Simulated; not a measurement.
# CuF2 (P4/mmm): further runs

Runs on CuF2. Level: PBEsol. Tasks: relaxation of cell and atoms.

Everything below comes from runs of the program. Logs are shortened: lines on timing, memory, paths and dates and some standing lists are left out, and cuts for length are marked.

### Step 1. The structure

Symmetry: P4/mmm, No. 123, tetragonal system. The conventional cell has a = 3.747 Å, b = 3.747 Å, c = 3.607 Å, α = 90.00°, β = 90.00°, γ = 90.00°. Cu (site symmetry 4/mmm) is surrounded by 4 F at 1.87 Å. Around F (site symmetry mmm) lie 2 Cu at 1.87 Å.

The cell comes from a database or a generator and needn't be the stable form of this composition.

### Step 2. Relaxation of cell and atoms, PBEsol

Contents of input.yaml:

```yaml
crystal:
  lattice:
    - [3.747011, 0.0, 0.0]
    - [0.0, 3.747011, 0.0]
    - [0.0, 0.0, 3.607305]
  atoms:
    - { symbol: Cu, position: [0.0, 0.0, 0.0] }
    - { symbol: F, position: [0.0, 0.5, 0.0] }
    - { symbol: F, position: [0.5, 0.0, 0.0] }
kpoints:
  mp_grid: { grid: [7, 7, 7] }
scf:
  occupations: { method: fermi_dirac, width: 0.05 }
hamiltonian:
  xc: pbesol
  pseudopotentials: { kind: all_electron, lapw: { basis_error: 0.002 } }
output:
  forces: true
  stress: true
relax:
  f_tol: 0.005
  max_steps: 60
  cell: {}
```

Potentials or basis: all-electron LAPW, scalar-relativistic.

Run with:

```
> dft run input.yaml --threads 2 --pin off --max-ram 8192MiB --backend cpu --events-out ev --progress --plain --runs-dir out
```

Standard output:

```text
Warning: RAYON_NUM_THREADS=2 ignored (pool sized by the plan → 2); use --threads N
The last accepted step is kept in <dir> (removed where the run ends without a failure and the disk answers)
LAPW: plane waves up to 11.302 Å⁻¹, error target 2.0e-3 eV per atom; small_component_spin mean_spin; F in spheres of 0.822 Å, 9 of its electrons in bands, Dirac shells []; Cu in spheres of 0.996 Å, 19 of its electrons in bands, Dirac shells [] (how accurate: hamiltonian.pseudopotentials.lapw.basis_error, Limitations)
Engine: dft, aarch64-unknown-linux-gnu
Pseudopotentials: kind: all_electron
Pseudopotential: Cu, LAPW, valence charge 19, lapw/all_electron/scalar/gaussian/Cu, Koelling and Harmon's equation, gaussian nucleus
Pseudopotential: F, LAPW, valence charge 9, lapw/all_electron/scalar/gaussian/F, Koelling and Harmon's equation, gaussian nucleus
Functional definition: PBEsol
  exchange = pbesol_x
  correlation = pbesol_c
Crystal: 3 atoms, lattice volume = 50.647 Å³
Basis set: ecut = 486.643653688067 eV, 1253 PW (Γ), exchange–correlation at level 2
Bands: 23, of which v1, the nominal top of the filled ones, is band 19 counted from 1 (18 counted from 0)
Symmetry: 16 space group operations
Space group: P4/mmm (ITA 123), of the structure as read, at distance tolerance 3.7e-5 Å
k-points: 40 of 343
Non-local potential: Cu, projectors of the file, none
Non-local potential: F, projectors of the file, none
Initial density: superposition of atomic densities (chi_scale 0.1, normalization cell, long waves kept (reshape's long-wave potential 0.06 eV rms))
Initial wavefunctions: plane waves of lowest kinetic energy (no species holds an atomic orbital)
Functional: x = pbesol(κ = 0.804, μ = 0.12345679012345678), c = pbesol(β = 0.046)
iter 1 solved again at ethr=1.64e-2 eV; its pass at ethr=1.00e-1 eV (dr2=6.05e0 eV) is discarded
SCF iter   1: F=—  HF=-50421.501473 eV  |F-HF|=—  |Δ(HF+E_count)|=         —  Δρ=9.93e-2  dr2=6.05e0  ethr=1.64e-2  ⟨swp⟩=2.0  Hψ=6115  notcnv=0
preconditioner: auto → LDOS  [metal: Δε(μ)=0.084 eV  Ē_g=14.860 eV  σ=0.050 eV  W_gap=0.40  n_scr=18 (ndim 8)  ℏωp=26.1 eV  f_vac=0.366  D(μ)=1.94/eV (n_scr^D=18)  β→1.0]
iter 2 solved again at ethr=1.13e-3 eV; its pass at ethr=1.64e-2 eV (dr2=4.17e-1 eV) is discarded
SCF iter   2: F=—  HF=-50418.458006 eV  |F-HF|=—  |Δ(HF+E_count)|=    3.04e0  Δρ=2.87e-2  dr2=4.15e-1  ethr=1.13e-3  ⟨swp⟩=2.0  Hψ=4793  notcnv=0
SCF iter   3: F=—  HF=-50418.248002 eV  |F-HF|=—  |Δ(HF+E_count)|=         —  Δρ=2.03e-2  dr2=1.96e-1  ethr=1.12e-3  ⟨swp⟩=3.0  Hψ=2997  notcnv=0
the basis was enlarged: its passes take 218.8 KiB over the memory plan, 2 of 2 planned eigensolver slots
SCF iter   4: F=—  HF=-50418.059489 eV  |F-HF|=—  |Δ(HF+E_count)|=   1.89e-1  Δρ=3.30e-3  dr2=5.15e-3  ethr=5.29e-4  ⟨swp⟩=3.0  Hψ=2966  notcnv=0
SCF iter   5: F=—  HF=-50418.058649 eV  |F-HF|=—  |Δ(HF+E_count)|=   8.40e-4  Δρ=6.98e-4  dr2=9.52e-5  ethr=1.39e-5  ⟨swp⟩=3.0  Hψ=3062  notcnv=0
SCF iter   6: F=—  HF=-50418.058505 eV  |F-HF|=—  |Δ(HF+E_count)|=   1.44e-4  Δρ=4.64e-4  dr2=9.82e-5  ethr=2.57e-7  ⟨swp⟩=3.0  Hψ=3107  notcnv=0
SCF iter   7: F=—  HF=-50418.058455 eV  |F-HF|=—  |Δ(HF+E_count)|=   5.05e-5  Δρ=1.54e-4  dr2=1.01e-5  ethr=2.57e-7  ⟨swp⟩=2.0  Hψ=2633  notcnv=0
SCF iter   8: F=—  HF=-50418.058450 eV  |F-HF|=—  |Δ(HF+E_count)|=   4.17e-6  Δρ=2.77e-5  dr2=2.97e-7  ethr=2.73e-8  ⟨swp⟩=2.8  Hψ=2677  notcnv=0
SCF iter   9: F=-50418.058450 eV  HF=-50418.058450 eV  |F-HF|=1.21e-8  |Δ(HF+E_count)|=   9.43e-8  Δρ=3.25e-6  dr2=4.51e-9  ethr=8.03e-10  ⟨swp⟩=3.0  Hψ=2773  notcnv=0
SCF 1 converged in 9 iterations: F = -50418.058450 eV  dr2 = 4.51e-9
relax step   1: F+E_penalty+E_count = -50418.05845028 eV  Δ(F+E_penalty+E_count) = +0.000e0 eV  max|allowed force component| = 3.366e-29 eV/Å  Δτ_max = 0.0000 Å  P = -3.066 GPa  Ω = 50.647 Å³  (9 SCF iters, accepted)
Crystal: 3 atoms, lattice volume = 50.071 Å³
Basis set: ecut = 490.36500404428864 eV, 1253 PW (Γ), exchange–correlation at level 2
Initial density: handed on by an earlier stage of this run
Initial wavefunctions: those handed on with the density
iter 1 solved again at ethr=5.87e-7 eV; its pass at ethr=1.00e-1 eV (dr2=2.17e-4 eV) is discarded
SCF iter   1: F=—  HF=-50418.072120 eV  |F-HF|=—  |Δ(HF+E_count)|=         —  Δρ=4.81e-4  dr2=2.19e-4  ethr=5.87e-7  ⟨swp⟩=4.0  Hψ=5541  notcnv=0
preconditioner: auto → LDOS  [insulator: Δε(μ)=0.207 eV  Ē_g=14.717 eV  σ=0.050 eV  W_gap=0.77  n_scr=18 (ndim 8)  ℏωp=26.2 eV  f_vac=0.403  D(μ)=0.81/eV (n_scr^D=4)  ε∞_Penn≈4.2  β→1.0]
SCF iter   2: F=—  HF=-50418.072033 eV  |F-HF|=—  |Δ(HF+E_count)|=   8.65e-5  Δρ=2.16e-4  dr2=2.31e-5  ethr=5.87e-7  ⟨swp⟩=3.0  Hψ=2797  notcnv=0
SCF iter   3: F=—  HF=-50418.072019 eV  |F-HF|=—  |Δ(HF+E_count)|=   1.41e-5  Δρ=1.27e-4  dr2=7.61e-6  ethr=6.25e-8  ⟨swp⟩=3.0  Hψ=3050  notcnv=0
SCF iter   4: F=—  HF=-50418.072004 eV  |F-HF|=—  |Δ(HF+E_count)|=   1.47e-5  Δρ=5.53e-5  dr2=1.72e-6  ethr=2.06e-8  ⟨swp⟩=2.7  Hψ=2675  notcnv=0
iter 5 solved again at ethr=2.37e-10 eV; its pass at ethr=4.65e-9 eV (dr2=8.78e-8 eV) is discarded
SCF iter   5: F=—  HF=-50418.072001 eV  |F-HF|=—  |Δ(HF+E_count)|=   3.12e-6  Δρ=1.27e-5  dr2=8.76e-8  ethr=2.37e-10  ⟨swp⟩=2.0  Hψ=4697  notcnv=0
SCF iter   6: F=-50418.072001 eV  HF=-50418.072001 eV  |F-HF|=9.39e-9  |Δ(HF+E_count)|=   1.68e-7  Δρ=1.52e-6  dr2=1.27e-9  ethr=2.37e-10  ⟨swp⟩=3.0  Hψ=2931  notcnv=0
SCF 2 converged in 6 iterations: F = -50418.072001 eV  dr2 = 1.27e-9
relax step   2: F+E_penalty+E_count = -50418.07200120 eV  Δ(F+E_penalty+E_count) = -1.355e-2 eV  max|allowed force component| = 4.306e-30 eV/Å  Δτ_max = 0.0000 Å  P = -1.900 GPa  Ω = 50.071 Å³  (6 SCF iters, accepted)
Crystal: 3 atoms, lattice volume = 49.101 Å³
Basis set: ecut = 496.80581018695125 eV, 1253 PW (Γ), exchange–correlation at level 2
iter 1 solved again at ethr=1.59e-6 eV; its pass at ethr=1.00e-1 eV (dr2=5.90e-4 eV) is discarded
SCF iter   1: F=—  HF=-50418.079967 eV  |F-HF|=—  |Δ(HF+E_count)|=         —  Δρ=8.07e-4  dr2=5.95e-4  ethr=1.59e-6  ⟨swp⟩=4.0  Hψ=5449  notcnv=0
preconditioner: auto → Resta (q_TF=auto, 2.603 Å⁻¹)  ε∞=4.2  [insulator: Δε(μ)=0.220 eV  Ē_g=14.880 eV  σ=0.050 eV  W_gap=0.79  n_scr=18 (ndim 8)  ℏωp=26.5 eV  f_vac=0.401  D(μ)=0.74/eV (n_scr^D=0)  ε∞_Penn≈4.2]
SCF iter   2: F=—  HF=-50418.079825 eV  |F-HF|=—  |Δ(HF+E_count)|=   1.42e-4  Δρ=5.56e-4  dr2=1.18e-4  ethr=1.59e-6  ⟨swp⟩=3.0  Hψ=2809  notcnv=0
SCF iter   3: F=—  HF=-50418.079666 eV  |F-HF|=—  |Δ(HF+E_count)|=   1.60e-4  Δρ=3.64e-4  dr2=1.43e-4  ethr=3.19e-7  ⟨swp⟩=3.0  Hψ=2817  notcnv=0
SCF iter   4: F=—  HF=-50418.079624 eV  |F-HF|=—  |Δ(HF+E_count)|=   4.15e-5  Δρ=1.45e-4  dr2=2.02e-5  ethr=3.19e-7  ⟨swp⟩=2.0  Hψ=2628  notcnv=0
SCF iter   5: F=—  HF=-50418.079622 eV  |F-HF|=—  |Δ(HF+E_count)|=   1.70e-6  Δρ=6.59e-5  dr2=4.15e-6  ethr=5.45e-8  ⟨swp⟩=2.0  Hψ=2628  notcnv=0
iter 6 solved again at ethr=1.00e-9 eV; its pass at ethr=1.12e-8 eV (dr2=3.70e-7 eV) is discarded
SCF iter   6: F=—  HF=-50418.079625 eV  |F-HF|=—  |Δ(HF+E_count)|=   2.74e-6  Δρ=2.18e-5  dr2=3.70e-7  ethr=1.00e-9  ⟨swp⟩=2.0  Hψ=4527  notcnv=0
SCF iter   7: F=-50418.079626 eV  HF=-50418.079626 eV  |F-HF|=9.75e-8  |Δ(HF+E_count)|=   1.03e-6  Δρ=5.70e-6  dr2=2.17e-8  ethr=9.99e-10  ⟨swp⟩=3.0  Hψ=2788  notcnv=0
SCF 3 converged in 7 iterations: F = -50418.079626 eV  dr2 = 2.17e-8
relax step   3: F+E_penalty+E_count = -50418.07962632 eV  Δ(F+E_penalty+E_count) = -7.625e-3 eV  max|allowed force component| = 7.954e-30 eV/Å  Δτ_max = 0.0000 Å  P = +0.154 GPa  Ω = 49.101 Å³  (7 SCF iters, accepted)
Crystal: 3 atoms, lattice volume = 49.124 Å³
Basis set: ecut = 496.6490984975919 eV, 1253 PW (Γ), exchange–correlation at level 2
iter 1 solved again at ethr=2.09e-7 eV; its pass at ethr=1.00e-1 eV (dr2=7.75e-5 eV) is discarded
SCF iter   1: F=—  HF=-50418.079699 eV  |F-HF|=—  |Δ(HF+E_count)|=         —  Δρ=7.83e-5  dr2=2.83e-6  ethr=2.09e-7  ⟨swp⟩=4.0  Hψ=5008  notcnv=0
preconditioner: auto → Resta (q_TF=auto, 2.602 Å⁻¹)  ε∞=4.2  [insulator: Δε(μ)=0.217 eV  Ē_g=14.862 eV  σ=0.050 eV  W_gap=0.79  n_scr=18 (ndim 8)  ℏωp=26.5 eV  f_vac=0.401  D(μ)=0.75/eV (n_scr^D=0)  ε∞_Penn≈4.2]
[... 34 lines left out ...]
iter 2 solved again at ethr=1.48e-9 eV; its pass at ethr=3.75e-8 eV (dr2=5.47e-7 eV) is discarded
SCF iter   2: F=—  HF=-50418.080018 eV  |F-HF|=—  |Δ(HF+E_count)|=   8.12e-6  Δρ=3.81e-5  dr2=5.44e-7  ethr=1.48e-9  ⟨swp⟩=2.0  Hψ=4526  notcnv=0
SCF iter   3: F=—  HF=-50418.080018 eV  |F-HF|=—  |Δ(HF+E_count)|=   3.72e-8  Δρ=2.38e-5  dr2=2.42e-7  ethr=1.47e-9  ⟨swp⟩=3.0  Hψ=2775  notcnv=0
SCF iter   4: F=-50418.080018 eV  HF=-50418.080018 eV  |F-HF|=1.53e-8  |Δ(HF+E_count)|=   3.66e-7  Δρ=4.14e-6  dr2=7.56e-9  ethr=6.54e-10  ⟨swp⟩=3.0  Hψ=2770  notcnv=0
SCF 7 converged in 4 iterations: F = -50418.080018 eV  dr2 = 7.56e-9
relax step   7: F+E_penalty+E_count = -50418.08001798 eV  Δ(F+E_penalty+E_count) = -4.795e-5 eV  max|allowed force component| = 4.602e-30 eV/Å  Δτ_max = 0.0000 Å  P = -0.004 GPa  Ω = 47.446 Å³  (4 SCF iters, accepted)
Crystal: 3 atoms, lattice volume = 47.080 Å³
Basis set: ecut = 510.91995151095824 eV, 1253 PW (Γ), exchange–correlation at level 2
iter 1 solved again at ethr=3.06e-7 eV; its pass at ethr=1.00e-1 eV (dr2=1.13e-4 eV) is discarded
SCF iter   1: F=—  HF=-50418.080080 eV  |F-HF|=—  |Δ(HF+E_count)|=         —  Δρ=5.09e-4  dr2=1.10e-4  ethr=3.06e-7  ⟨swp⟩=4.2  Hψ=5653  notcnv=0
preconditioner: auto → LDOS  [insulator: Δε(μ)=0.195 eV  Ē_g=15.018 eV  σ=0.050 eV  W_gap=0.75  n_scr=18 (ndim 8)  ℏωp=27.1 eV  f_vac=0.379  D(μ)=0.83/eV (n_scr^D=4)  ε∞_Penn≈4.2  β→1.0]
SCF iter   2: F=—  HF=-50418.080036 eV  |F-HF|=—  |Δ(HF+E_count)|=   4.38e-5  Δρ=1.76e-4  dr2=1.32e-5  ethr=2.98e-7  ⟨swp⟩=3.0  Hψ=2725  notcnv=0
SCF iter   3: F=—  HF=-50418.080026 eV  |F-HF|=—  |Δ(HF+E_count)|=   9.95e-6  Δρ=1.21e-4  dr2=6.71e-6  ethr=3.56e-8  ⟨swp⟩=3.0  Hψ=3016  notcnv=0
SCF iter   4: F=—  HF=-50418.080022 eV  |F-HF|=—  |Δ(HF+E_count)|=   3.73e-6  Δρ=5.16e-5  dr2=1.15e-6  ethr=1.81e-8  ⟨swp⟩=2.0  Hψ=2630  notcnv=0
iter 5 solved again at ethr=1.70e-10 eV; its pass at ethr=3.11e-9 eV (dr2=6.28e-8 eV) is discarded
SCF iter   5: F=—  HF=-50418.080021 eV  |F-HF|=—  |Δ(HF+E_count)|=   1.09e-6  Δρ=1.16e-5  dr2=6.25e-8  ethr=1.70e-10  ⟨swp⟩=2.0  Hψ=4507  notcnv=0
SCF iter   6: F=-50418.080021 eV  HF=-50418.080021 eV  |F-HF|=2.08e-9  |Δ(HF+E_count)|=   3.34e-8  Δρ=1.38e-6  dr2=8.97e-10  ethr=1.69e-10  ⟨swp⟩=2.4  Hψ=2643  notcnv=0
SCF 8 converged in 6 iterations: F = -50418.080021 eV  dr2 = 8.97e-10
relax step   8: F+E_penalty+E_count = -50418.08002107 eV  Δ(F+E_penalty+E_count) = -3.089e-6 eV  max|allowed force component| = 5.522e-30 eV/Å  Δτ_max = 0.0000 Å  P = -0.003 GPa  Ω = 47.080 Å³  (6 SCF iters, accepted)
Basis set: ecut = 510.91995151095824 eV, 1269 PW (Γ), exchange–correlation at level 2
iter 1 solved again at ethr=1.31e-10 eV; its pass at ethr=1.00e-1 eV (dr2=4.83e-8 eV) is discarded
SCF iter   1: F=—  HF=-50418.079969 eV  |F-HF|=—  |Δ(HF+E_count)|=         —  Δρ=3.71e-5  dr2=1.35e-8  ethr=1.31e-10  ⟨swp⟩=6.6  Hψ=5922  notcnv=0
preconditioner: auto → LDOS  [insulator: Δε(μ)=0.195 eV  Ē_g=15.022 eV  σ=0.050 eV  W_gap=0.75  n_scr=18 (ndim 8)  ℏωp=27.1 eV  f_vac=0.379  D(μ)=0.83/eV (n_scr^D=4)  ε∞_Penn≈4.2  β→1.0]
iter 2 solved again at ethr=1.45e-12 eV; its pass at ethr=3.65e-11 eV (dr2=5.37e-10 eV) is discarded
SCF iter   2: F=-50418.080030 eV  HF=-50418.080030 eV  |F-HF|=6.77e-10  |Δ(HF+E_count)|=   6.11e-5  Δρ=9.59e-7  dr2=5.37e-10  ethr=6.78e-12 (applied; sched 1.45e-12)  ⟨swp⟩=2.0  Hψ=5000  notcnv=0
SCF 9 converged in 2 iterations: F = -50418.080030 eV  dr2 = 5.37e-10
relax step   9: F+E_penalty+E_count = -50418.08003047 eV  Δ(F+E_penalty+E_count) = -9.405e-6 eV  max|allowed force component| = 5.522e-30 eV/Å  Δτ_max = 0.0000 Å  P = -0.003 GPa  Ω = 47.080 Å³  stress off target by 5.58e-3 GPa  SCF on the basis re-selected at this cell (its energy is not comparable with the rows above)  (2 SCF iters)
basis re-selected at this cell: Δ(F+E_penalty+E_count) = -9.405e-6 eV, ΔP = -0.000 GPa vs the last step (what re-selecting the basis moved, after the strain that the cell walked since its last selection, with what the two solves' SCF thresholds leave and, on support functions, any second-order correction that the steps lacked; it is no measure of the basis error at this ecutwfc). This SCF's stress stands 5.58e-3 GPa from its target on what of the cell is left free (relax.cell.stress_tol is 5.00e-2 GPa) and its largest allowed force component is 5.52e-30 eV/Å (relax.f_tol is 5.00e-3 eV/Å): within both
SCF converged after 2 iterations
Free energy (F): -50418.080030 eV
Harris-Foulkes:  -50418.080030 eV  (|F-HF|=6.77e-10)
Internal energy: -50418.072149 eV  (E = F + TS)
E sigma→0 (E₀):  -50418.076090 eV
Entropy (-TS):   -0.007882 eV (-2.627 meV/atom)
Fermi energy:    2.346787 eV
--- Per-component energies (eV) ---
  E_band       = -3310.500516
  E_kinetic    = 51179.949494
  E_xc         = -2350.598495
  E_electrostatic = -99247.423148  (all electrons and nuclei)
  E_smearing   = -0.007882  (= −TS)
  E_closure    = 0.000000  (closes the sum)
  E_atoms      = -50405.792374  (free atoms, spherical and without spin; not in F)
  Σ components = -50418.080030   (vs F -50418.080030, Δ=0.00e0)
  Basis errors (estimates in eV, not in F): energy 1.1e-3 per atom: plane waves 9.6e-4 (6.0e-4 summed), levels above the bands 3.7e-102, relativity 1.5e-7, radial functions 1.1e-4, core shells 1.5e-7; eigenvalues (radial functions only) 6.4e-6; not estimated: angular momenta, meshes, grids; target (lapw.basis_error) 2.0e-3; muffin-tin radii F 0.802 Å, Cu 0.972 Å
--- Forces (eV/Å), atoms counted from 1 ---
  atom   1  Cu    -0.00000000    -0.00000000     0.00000000
  atom   2  F     -0.00000000     0.00000000     0.00000000
  atom   3  F     -0.00000000     0.00000000     0.00000000
  max |Σ_I F_I| component: 1.69e-29 eV/Å
--- Stress (GPa, compression-positive) ---
       -0.001251       0.000000       0.000000
        0.000000      -0.001251       0.000000
        0.000000       0.000000      -0.005577
  P = ⅓ Tr σ = -0.0027 GPa (-0.027 kbar)
--- Relaxed structure (8 steps of the walk, 8 accepted, 1 SCFs on fresh bases) ---
  F+E_penalty+E_count = -50418.08003047 eV   max|allowed force component| = 5.522e-30 eV/Å   (the final SCF, on the basis selected at the relaxed cell)
  cell:  # Å, volume = 47.0804 Å³
    - [3.6930540575786517, -4.632386646454319e-34, 0.0]
    - [-3.900957175961532e-34, 3.6930540575786517, 0.0]
    - [0.0, 0.0, 3.4519839922124236]
  atoms:
    - { symbol: Cu, position: [2.2070355355314162e-38, 5.997034732375645e-35, 0.0] }
    - { symbol: F, position: [-4.112085744214699e-34, 0.49999999999999994, 0.0] }
    - { symbol: F, position: [0.49999999999999994, -1.7133045707807072e-35, 0.0] }
```

Run time: 58 s. Hardware: 2 threads of Arm Neoverse V2, shared host; peak memory 0.48 GiB.

What came out:

| Property | Result |
| --- | --- |
| Free energy | -50418.0800 eV |
| Relaxed volume | 15.69 Å³/atom |
| Relaxed cell | a = 3.693 Å, b = 3.693 Å, c = 3.452 Å, α = 90.00°, β = 90.00°, γ = 90.00° |
| Space group after relaxing (to 0.05 Å) | P4/mmm (No. 123) |
| Energy gained by relaxing | 7.2 meV/atom |
| Ionic steps | 9 |
| Pressure after relaxing | 0.0 GPa |

Step by step:
```tsv
step	energy change (eV)	largest force (eV/Å)	volume (Å³)
1	0.0000	0.0000	50.65
2	-0.0136	0.0000	50.07
3	-0.0212	0.0000	49.10
4	-0.0212	0.0000	49.12
5	-0.0213	0.0000	49.07
6	-0.0215	0.0000	47.60
7	-0.0216	0.0000	47.45
8	-0.0216	0.0000	47.08
9	-0.0216	0.0000	47.08
```

Final structure:
```
Cu F
1.0
     3.69305    0.00000    0.00000
     0.00000    3.69305    0.00000
     0.00000    0.00000    3.45198
Cu F
1 2
Direct
  0.00000 0.00000 0.00000
  0.00000 0.50000 0.00000
  0.50000 0.00000 0.00000
```

Caveat: the run has no spin polarisation.

### Step 3. Relaxation of cell and atoms, PBEsol, target pressure 5 GPa, at which the enthalpy is minimised

input.yaml: that of step 2 with these lines changed.

```diff
@@ -22,2 +22,2 @@
   max_steps: 60
-  cell: {}
+  cell: { p_target: 5 }
```

Potentials or basis: all-electron LAPW, scalar-relativistic.

Run with:

```
> dft run input.yaml --threads 2 --pin off --max-ram 8192MiB --backend cpu --events-out ev --progress --plain --runs-dir out
```

Wall time 73 s (2 threads of Arm Neoverse V2, shared host); peak memory 0.48 GiB.

It converged, with:

- Free energy: -50417.9972 eV
- Relaxed volume: 12.36 Å³/atom
- Relaxed cell: a = 3.655 Å, b = 3.655 Å, c = 2.776 Å, α = 90.00°, β = 90.00°, γ = 90.00°
- Space group after relaxing (to 0.05 Å): P4/mmm (No. 123)
- Energy change on relaxing (the enthalpy is what falls): +20.4 meV/atom
- Ionic steps: 10
- Pressure after relaxing: 5.0 GPa

The path:
| step | energy change (eV) | largest force (eV/Å) | volume (Å³) |
| --- | --- | --- | --- |
| 1 | 0.0000 | 0.0000 | 50.65 |
| 2 | -0.0204 | 0.0000 | 47.11 |
| 3 | -0.0088 | 0.0000 | 43.50 |
| 4 | 0.0041 | 0.0000 | 40.97 |
| 5 | 0.0265 | 0.0000 | 38.71 |
| 6 | 0.0454 | 0.0000 | 37.75 |
| 7 | 0.0623 | 0.0000 | 37.14 |
| 8 | 0.0596 | 0.0000 | 37.14 |
| 9 | 0.0612 | 0.0000 | 37.08 |
| 10 | 0.0612 | 0.0000 | 37.08 |

Final structure:
```
CELL_PARAMETERS angstrom
3.65517 0.00000 0.00000
0.00000 3.65517 0.00000
0.00000 0.00000 2.77564
ATOMIC_POSITIONS crystal
Cu 0.00000 0.00000 0.00000
F 0.00000 0.50000 0.00000
F 0.50000 0.00000 0.00000
```

Caveat: the volume moved by over 15 %; the run has no spin polarisation.

### Step 4. Relaxation of cell and atoms, PBEsol, target pressure 10 GPa, at which the enthalpy is minimised

input.yaml: that of step 3 with these lines changed.

```diff
@@ -22,2 +22,2 @@
   max_steps: 60
-  cell: { p_target: 5 }
+  cell: { p_target: 10 }
```

Run with:

```
> dft run input.yaml --threads 2 --pin off --max-ram 8192MiB --backend cpu --events-out ev --progress --plain --runs-dir out
```

Wall time 81 s (2 threads of Arm Neoverse V2, shared host); peak memory 0.48 GiB.

Results (log left out):

- Free energy: -50417.8883 eV
- Relaxed volume: 11.56 Å³/atom
- Relaxed cell: a = 3.626 Å, b = 3.626 Å, c = 2.638 Å, α = 90.00°, β = 90.00°, γ = 90.00°
- Space group after relaxing (to 0.05 Å): P4/mmm (No. 123)
- Energy change on relaxing (the enthalpy is what falls): +56.7 meV/atom
- Ionic steps: 11
- Pressure after relaxing: 10.0 GPa

Step by step:
| step | energy change (eV) | largest force (eV/Å) | volume (Å³) |
| --- | --- | --- | --- |
| 1 | 0.0000 | 0.0000 | 50.65 |
| 2 | -0.0215 | 0.0000 | 46.73 |
| 3 | 0.0145 | 0.0000 | 42.86 |
| 4 | 0.0382 | 0.0000 | 40.26 |
| 5 | 0.0600 | 0.0000 | 37.96 |
| 6 | 0.1207 | 0.0000 | 35.72 |
| 7 | 0.1705 | 0.0000 | 34.74 |
| 8 | 0.1721 | 0.0000 | 34.72 |
| 9 | 0.1680 | 0.0000 | 34.72 |
| 10 | 0.1701 | 0.0000 | 34.68 |
| 11 | 0.1701 | 0.0000 | 34.68 |

Final structure:
```
Cu F
1.0
     3.62623    0.00000    0.00000
     0.00000    3.62623    0.00000
     0.00000    0.00000    2.63755
Cu F
1 2
Direct
  0.00000 0.00000 0.00000
  0.00000 0.50000 0.00000
  0.50000 0.00000 0.00000
```

Caveat: the volume moved by over 15 %; the run has no spin polarisation.

(Continued in part 2 of 2.)
